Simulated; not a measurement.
The system is Sn2Pt.

```xyz
3
Lattice="0.0000 3.2125 3.2125 3.2125 0.0000 3.2125 3.2125 3.2125 0.0000" Properties=species:S:1:pos:R:3 pbc="T T T"
Pt    0.0000    0.0000    0.0000
Sn    4.8187    4.8187    4.8187
Sn    1.6062    1.6062    1.6062
```

Base run:

- Program: an electronic-structure code
- Functional: PBEsol
- Potentials or basis: all-electron LAPW, non-relativistic
- Cutoff: 245 eV (chosen from the basis error)
- Basis error allowed: 0.002 eV/atom
- k mesh: 7 × 7 × 7
- Occupations: fermi-dirac, width 0.05 eV
- Spin: no spin polarisation

Its results: pressure 9.2 GPa.

The run is repeated on the same cell with these changes: potentials or basis from all-electron LAPW, non-relativistic to all-electron PAW datasets made for the crystal. What comes out?

Pressure 1.7 GPa.

Caveats: relativity is left out, which matters for the heavier elements (some runs).

The runs don't all hold the same shells in valence.

Run times: of two timed runs behind this (PBEsol band structure; inputs of 3 atoms), the shorter needed 11 s of wall time and the longer 18 s, on 2 threads of Arm Neoverse V2. The hosts were shared, so the times are rough. The program was a development build.
